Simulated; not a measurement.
The system is NaCuO2.

```
Cu Na O
1.0
     3.17703   -1.37400    0.00000
     3.17703    1.37400    0.00000
    -3.12159    0.00000    5.24582
Cu Na O
1 1 2
Direct
  0.00000 0.00000 0.00000
  0.50000 0.50000 0.50000
  0.34500 0.34500 0.77000
  0.65500 0.65500 0.23000
```

* Program: an electronic-structure code
* Task: single point
* Functional: PBE
* Potentials or basis: built-in PAW
* Cutoff: 420 eV (not typed: the program's choice for these potentials)
* k mesh: 11 × 11 × 5
* Occupations: fermi-dirac, width 0.05 eV
* Spin: no spin polarisation

On this cell: pressure 3.1 GPa; largest force 0.174 eV/Å; band gap on the k mesh 0.47 eV, indirect (least direct gap 0.92 eV).

The same run follows on a disturbed copy (atoms moved at random, drawn with an rms of 0.05 Å):

```
Cu Na O
1.0
     3.17703   -1.37400    0.00000
     3.17703    1.37400    0.00000
    -3.12159    0.00000    5.24582
Cu Na O
1 1 2
Direct
  0.00778 0.00101 0.99470
  0.48945 0.50384 0.49582
  0.32921 0.35829 0.77916
  0.65666 0.64314 0.22554
```

**Question.** What changes?

**Answer.** The energy moves by +15.3 meV/atom; pressure 5.5 GPa; largest force 1.339 eV/Å; band gap on the k mesh 0.54 eV, indirect (least direct gap 0.95 eV).

Forces in eV/Å, atoms in the order of the input:
```
Cu  -0.265  0.644  0.931
Na  -0.040 -0.011  0.052
O   -0.070 -0.781 -1.086
O    0.375  0.147  0.103
```

Stress tensor (GPa, compression positive):
```
3.71 0.77 0.07
0.77 6.65 3.26
0.07 3.26 6.23
```

Caveats: odd divisions of the mesh miss points on the zone boundary, where band edges often lie, so the gap on the mesh can be too wide.

A k mesh can miss the band edges.

Of two timed runs behind this (PBE single point; inputs of 4 atoms), the shorter took 5 s of wall time and the longer 19 s, on 2 threads of Arm Neoverse V1. Launch command: `dft run input.yaml --threads 2 --pin off --max-ram 5120MiB --backend cpu --events-out ev --progress --plain --runs-dir out`. The hosts were shared with other jobs. The program was a development build.
